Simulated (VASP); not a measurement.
**LaAl2 under changes of volume**

One of the cells (22.829 Å³/atom); the others are scaled copies at fixed shape and fractional positions:

```xyz
6
Lattice="0.0000 4.0914 4.0914 4.0914 0.0000 4.0914 4.0914 4.0914 0.0000" Properties=species:S:1:pos:R:3 pbc="T T T"
La    6.1371    6.1371    6.1371
La    4.0914    4.0914    4.0914
Al    3.0685    3.0685    1.0228
Al    3.0685    1.0228    3.0685
Al    1.0228    3.0685    3.0685
Al    1.0228    1.0228    1.0228
```

The cell comes from a database or a generator and needn't be the stable form of this composition.

| Property | Result |
| --- | --- |
| Program | VASP 6.6.1 |
| Functional | PBE |
| Potentials or basis | VASP PAW PBE potentials, release 64 (La, Al) |
| Cutoff | 520 eV |
| k mesh | 6 × 6 × 6 |
| Occupations | fermi-dirac, width 0.05 eV |
| Spin | no spin polarisation |

```csv
volume (Å³/atom),energy over the lowest point (meV/atom),pressure (GPa)
21.039,21.96,5.2
21.486,9.99,3.4
21.934,2.61,1.9
22.829,0.00,-0.9
23.277,?,?
23.724,11.26,-3.1
```

Q: What does the run at 23.277 Å³/atom give?

A: Energy over the lowest point 4.05 meV/atom; pressure -2.0 GPa.

Worked out: A Birch-Murnaghan fit of order 3 (a polynomial in V^(-2/3)) to the other rows has its minimum at 22.53 Å³/atom with B0 = V·E''(V) = 66 GPa and B' = 3.8. It gives 4.06 meV/atom at 23.277 Å³/atom, against the run's 4.05, and -dE/dV = -2.0 GPa, against -2.0.

Energies are extrapolated to zero smearing.

Cost: 6 timed runs behind this (PBE equation of state; inputs of 6 atoms) needed 39 to 60 s of wall time each (median 51 s), on one MPI rank of Intel Xeon 6975P-C (Granite Rapids). Launch command: `mpirun -np 1 vasp_std > vasp.out`. The hosts were shared with other jobs.
